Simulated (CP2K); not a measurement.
Runs of CP2K 2026.2 on WO3. It takes space group Pm-3m (No. 221, cubic). Conventional cell: a = 3.806 Å, b = 3.806 Å, c = 3.806 Å, α = 90.00°, β = 90.00°, γ = 90.00°. Around W (site symmetry m-3m) lie 6 O at 1.90 Å. O (site symmetry 4/mmm) has 2 W at 1.90 Å as nearest neighbours. The cell comes from a database or a generator and needn't be the stable form of this composition.

| level | cutoff radius of the dispersion sum (A) | cutoff of the non-local correlation (Ry) | gap on the mesh (eV) | pressure (GPa) |
| --- | --- | --- | --- | --- |
| PBEsol+D4 | 20 | - | 0.58 | -4.9 |
| PBEsol+D3(BJ) | 20 | - | 0.58 | (a) |
| PBEsol+D3 | 20 | - | 0.58 | -4.9 |
| PBEsol+D3(BJ)+ATM | 20 | - | 0.58 | (b) |
| PBEsol+rVV10 | - | 300 | 0.57 | -4.0 |
| PBEsol | - | - | 0.58 | -3.6 |

Alike in all rows: task single point; potentials or basis POTENTIAL_UZH W GTH-PBE-q14, O GTH-PBE-q6; TZVP-MOLOPT-PBE-GTH basis; no spin polarisation; cell as given; k mesh 7 × 7 × 7; smearing fermi-dirac 0.05 eV.

Problem. Fill in the values left out.

Solution. (a) -5.1; (b) -5.0.

Caveats: the potentials were made for another functional, which shifts forces and pressure; spin-orbit coupling is left out, which moves the levels of the heavy elements; an odd mesh through Γ misses points on the zone boundary, where band edges often lie; the basis of atomic orbitals isn't converged, which shifts pressures, moduli and gaps.

A k mesh can miss the band edges, and the runs leave out spin-orbit coupling on W.

Time and hardware: 6 timed runs behind this (inputs of 4 atoms) took 35 to 59 s of wall time each (median 36 s), on one thread of Arm Neoverse V2. Of these: PBEsol single point, 35 s; PBEsol+D3 single point, 35 s; PBEsol+D3(BJ) single point, 35 s; PBEsol+D4 single point, 36 s. Launch command: `OMP_NUM_THREADS=1 cp2k.psmp -i wo3_scf.inp -o wo3_scf.out`. The times give a sense of scale, and aren't a controlled comparison. The hosts were shared, so the times are rough.
